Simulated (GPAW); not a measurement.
The system is MoP.

```
Mo P
1.0
     3.22300    0.00000    0.00000
    -1.61150    2.79120    0.00000
     0.00000    0.00000    3.19100
Mo P
1 1
Direct
  0.00000 0.00000 0.00000
  0.33333 0.66667 0.50000
```

```yaml
Program: GPAW 26.7.0
Task: relaxation of cell and atoms
Functional: RPBE
Dispersion: D3(BJ)
Potentials_or_basis: the program's PAW data sets (release 1.2.1) made for this functional
Cutoff: 600 eV
Basis: pw
k_mesh: 10 × 10 × 8
Occupations: fermi-dirac, width 0.05 eV
Spin: no spin polarisation
```

At the start: pressure -32.1 GPa; volume 14.35 Å³/atom.

Where does the relaxation end?

Over 8 steps the energy falls by 216.0 meV/atom and the volume is 12.48 Å³/atom (-13.1 %); space group P-6m2 (No. 187, to 0.05 Å).

The path:
```
step  energy change (eV)  largest force (eV/Å)  pressure (GPa)  volume (Å³)
   1              0.0000                0.0000          -32.13        28.71
   2             -0.2826                0.0000          -19.71        26.99
   3             -0.4119                0.0000            4.38        24.75
   4             -0.4212                0.0000            0.39        25.03
   5             -0.4282                0.0000           -1.23        25.11
   6             -0.4318                0.0000           -0.88        25.03
   7             -0.4320                0.0000           -0.20        24.97
   8             -0.4320                0.0000           -0.01        24.96
```

Final structure:
```
Mo P
1.0
     3.03453    0.00000    0.00000
    -1.51727    2.62798    0.00000
     0.00000    0.00000    3.12940
Mo P
1 1
Direct
  0.00000 0.00000 0.00000
  0.33333 0.66667 0.50000
```

Caveat: the real-space grid changes only in steps as the cell moves; the volume moved by -13 % from the deposited cell, more than functionals usually miss; pairwise dispersion overbinds metals, which lowers pressure and volume.

Cost: the RPBE+D3(BJ) cell relaxation behind this (2 atoms in its input) took 2.9 min on one thread of Arm Neoverse V1. The host was shared, so the time is rough.
